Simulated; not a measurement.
# BaNi$_{2}$P$_{2}$ (I4/mmm) under several functionals

Plane-wave DFT with scalar-relativistic PAW potentials. The same structure was relaxed (cell and atoms, symmetry kept) in separate runs at each level. Whether it is the stable form of this composition wasn't checked. No spin polarisation.

| level | cutoff (eV) | k mesh | V (Å³/atom) | a (Å) | c (Å) | B0 (GPa) |
| --- | --- | --- | --- | --- | --- | --- |
| PBEsol | 420 | 12×12×12 | 17.651 | 3.858 | 11.859 | 84 |
| PBE+D3(BJ) | 420 | 12×12×12 | 17.749 | 3.868 | 11.861 | – |
| r2SCAN | 500 | 12×12×12 | 18.350 | 3.905 | 12.031 | 81 |

Q: Where does PBE (420 eV, k mesh 12×12×12) fall?

A: V (Å³/atom) 18.537, a (Å) 3.932, c (Å) 11.992. Its volume is the largest of the set. The usual order of volumes, PBEsol < PBE, holds here (17.651, 18.537 Å³/atom). As a rule PBEsol, built on the gradient expansion of slowly varying densities, lies between LDA and PBE; PBE's stronger gradient term for exchange weakens bonds. Adding D3 to PBE changes the volume by -4.3 %; the term is attractive, so it pulls cells in. In metals the pairwise form ignores screening by the conduction electrons, so it can pull in too far. r2SCAN lies 1.0 % under PBE in volume. B0 goes from 84.1 to 80.5 GPa as the volume grows by 4.0 %; on one curve with B' = 4.6 the volume alone, B ∝ V^(−B'), would give 70.4 GPa, and the rest of the difference is the functional's own stiffness.

Spin polarisation was left out, and a magnetic state may lie lower.

Wall-clock times with 5 atoms in the input, where recorded: PBEsol fixed-volume relaxation (4 runs), 21 to 28 s each; PBEsol cell relaxation, 38 s; PBE cell relaxation, 86 s; PBE+D3(BJ) cell relaxation, 2.2 min; r2SCAN fixed-volume relaxation (4 runs), 2.5 to 3.3 min each; r2SCAN cell relaxation, 2.9 min. They ran on 2 threads of various AMD EPYC and Arm Neoverse processors. This isn't a like-for-like benchmark. The hosts were shared with other jobs. The program was a development build.
